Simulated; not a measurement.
SrLu2O4: field gradients at two levels of theory

Cell: a computed structure from the Materials Project (it need not be an observed phase).

Space group Fd-3m:1 (No. 227); a = 9.5470 Å.

```
site  Wyckoff  site symmetry       x       y       z
  Sr       8b           -43m  0.0000  0.0000  0.5000
  Lu      16c           .-3m  0.3750  0.3750  0.1250
   O      32e            .3m  0.3935  0.6065  0.1065
```

One atom of each set is listed; the run and its k-mesh use a cell of 14 atoms with edges of 6.75, 6.75, 6.75 Å.

First run. All values are calculated (DFT, PBE, plane waves and PAW, scalar-relativistic, 420 eV cutoff, Γ-centred 4×4×4 k-points, Fermi–Dirac smearing 0.02 eV), not measured.

| site | V_zz (10²¹ V/m²) | η |
| --- | --- | --- |
| Lu | -22.3 | 0.00 |
| O | -2.06 | 0.00 |

Second run. The same atoms and settings, except that the functional is r2SCAN and the cutoff is 500 eV.

Q: What does the second run give?

A: 

```csv
site,V_zz,η,change of V_zz
Lu,-22.7,0.00,-0.46
O,-2.34,0.00,-0.28
```

The largest change of V_zz is on Lu, from -22.3 to -22.7. In per cent, |V_zz| changes by +2 on Lu, +14 on O (all sites that start above 0.5). Sites without a gradient aren't listed.

Without spin–orbit coupling the gradients at and beside Lu can be off by some per cent, at some sites by more.
For the first run: At this cell the PBE pressure is 6 GPa, so with PBE the cell would grow if it were relaxed. The entry's cell may itself be off. The largest force is 0.6 eV/Å, so the atoms aren't at the calculated equilibrium and relaxing them would move these values.
For the second run: The largest force is 0.4 eV/Å, so the atoms aren't at the calculated equilibrium and relaxing them would move these values.

Timing: of two timed runs behind this (inputs of 14 atoms), the shorter took 26 s of wall time and the longer 52 s, on one thread of Arm Neoverse V1. Launch command: `dft run input.yaml --threads 1 --pin off --max-ram 2560MiB --backend cpu --events-out ev --progress --plain --runs-dir out`. The hosts were shared with other jobs. The program was a development build.
